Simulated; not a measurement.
Property card for Nb2AlC

The calculation used an electronic-structure code, DFT r2SCAN, scalar-relativistic, plane waves, PAW.

Settings: cutoff 500 eV, Γ-centred mesh 12×12×4 on the computed 8-atom cell, Gaussian smearing of 0.10 eV; no spin polarisation.

The structure is relaxed at this level of theory with its symmetry kept. Whether it is the stable form of this composition wasn't checked.

```
Al Nb C
1.0
     3.10357    0.00000    0.00000
    -1.55179    2.68777    0.00000
     0.00000    0.00000   13.95708
Al Nb C
2 4 2
Direct
  0.33333 0.66667 0.75000
  0.66667 0.33333 0.25000
  0.33333 0.66667 0.08942
  0.66667 0.33333 0.58942
  0.66667 0.33333 0.91058
  0.33333 0.66667 0.41058
  0.00000 0.00000 0.00000
  0.00000 0.00000 0.50000
```

(1) Formation energy from the elements' standard states (uncorrected)?

(2) Density of states at the Fermi level?

(3) Löwdin character within 0.5 eV of the Fermi level?

(4) Bulk modulus?

(5) Its pressure derivative?

(6) Bader charges (e)?

Results:

(1) -0.598 eV/atom.

(2) 3.67 states/eV per cell.

(3) Nb 4d 85 %.

(4) 187 GPa.

(5) 4.4.

(6) Al (2 in the cell) -0.28, Nb (4 in the cell) 1.06, C (2 in the cell) -1.84.

Cost: 9 runs of about 33 core-minutes in all, on Oxide Virtual Turin-like Processor (Zen 5) (shared hosts).